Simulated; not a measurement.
TiTeSe under changes of volume

One of the cells (26.010 Å³/atom); the others are scaled copies at fixed shape and fractional positions:

```
Te Se Ti
1.0
     3.68513    0.00000    0.00000
    -1.84256    3.19141    0.00000
     0.00000    0.00000    6.63475
Te Se Ti
1 1 1
Direct
  0.66667 0.33333 0.25167
  0.33333 0.66667 0.76962
  0.00000 0.00000 0.97872
```

The cell comes from a database or a generator and needn't be the stable form of this composition.

| Item | Value |
| --- | --- |
| Program | unnamed code |
| Functional | LDA |
| Potentials or basis | built-in PAW |
| Cutoff | 420 eV (not typed: the program's choice for these potentials) |
| k mesh | 8 × 8 × 4 |
| Occupations | fermi-dirac, width 0.05 eV |
| Spin | no spin polarisation |

```csv
volume (Å³/atom),energy over the lowest point (meV/atom),pressure (GPa),largest force (eV/Å)
24.449,0.00,-0.5,0.429
24.970,4.23,-2.1,0.211
25.490,13.15,-3.4,0.139
26.010,?,?,?
26.530,43.10,-5.7,0.492
27.050,63.32,-6.7,0.653
27.571,86.53,-7.6,0.803
```

Question: What does the run at 26.010 Å³/atom give?

Answer: Energy over the lowest point 26.25 meV/atom; pressure -4.6 GPa; largest force 0.318 eV/Å.

Worked out: A Birch-Murnaghan fit of order 3 (a polynomial in V^(-2/3)) to the other rows has its minimum at 24.29 Å³/atom, just outside them, with B0 = V·E''(V) = 78 GPa and B' = 4.3 at fixed shape and positions, which overstates the stiffness. It gives 26.26 meV/atom at 26.010 Å³/atom, against the run's 26.25, and -dE/dV = -4.6 GPa, against -4.6.

Energies are extrapolated to zero smearing.

Caveats: the PAW data sets come from PBE, with cores solved anew for the run's functional, which leaves a small shift of forces and pressure.

Run times: 7 timed runs behind this (LDA single point; inputs of 3 atoms) took 5.2 to 7.6 s of wall time each (median 5.9 s), on 2 threads of AMD EPYC 7R43 (Zen 3). Launch command: `dft run input.yaml --threads 2 --pin off --max-ram 5632MiB --backend cpu --events-out ev --progress --plain --runs-dir out`. The hosts were shared with other jobs. The program was a development build.
